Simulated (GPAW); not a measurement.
# TbO2 in GPAW: convergence with density grid spacing (A)

Crystal: TbO2.

```
CELL_PARAMETERS angstrom
0.00000 2.61000 2.61000
2.61000 0.00000 2.61000
2.61000 2.61000 0.00000
ATOMIC_POSITIONS crystal
Tb 0.00000 0.00000 0.00000
O 0.75000 0.75000 0.75000
O 0.25000 0.25000 0.25000
```

```yaml
Program: GPAW 26.7.0
Task: convergence study
Functional: PBE
Potentials_or_basis: GPAW PAW data sets (gpaw-data 1.2.1)
Cutoff: 800 eV
Basis: pw
Grid_spacing: 0.24 Å
k_mesh: 7 × 7 × 7
Occupations: fermi-dirac, width 0.05 eV
Spin: collinear spin, ferromagnetic start
Starting_moments: "[6.0, 0.0, 0.0] μB"
```

These are the settings of the first run; the series varies density grid spacing (A), with any setting tied to it.

Hardware: 1 thread of Arm Neoverse V1 (shared host).

```
density grid spacing (A)  energy less the tightest run, at zero smearing (meV/atom)  pressure (GPa)  SCF cycles  CPU time (s)  peak memory (GiB)
                    0.24                                                       5.70           12.05          16            46                0.2
                     0.2                                                      -5.23           14.14          17            54               0.21
                    0.17                                                      -0.14           13.90          17            84               0.22
                    0.15                                                      -0.11           13.89          17            79               0.23
                    0.13                                                      -0.05           13.89          17           140               0.27
                    0.11                                                      -0.02           13.89          17           210               0.33
                    0.09                                                       0.00           13.89          17           320               0.45
```

Against the tightest run, the energy stays within 1 meV/atom from 0.17 on; the pressure stays within 0.1 GPa from 0.17 on. The tightest run that finished is the yardstick and may itself not be fully converged.

Caveat, for the tightest run too: one-centre terms of the f shell are cut off; the magnetic or orbital state may not be the lowest. The state reached can hang on the start; a lower one may exist.
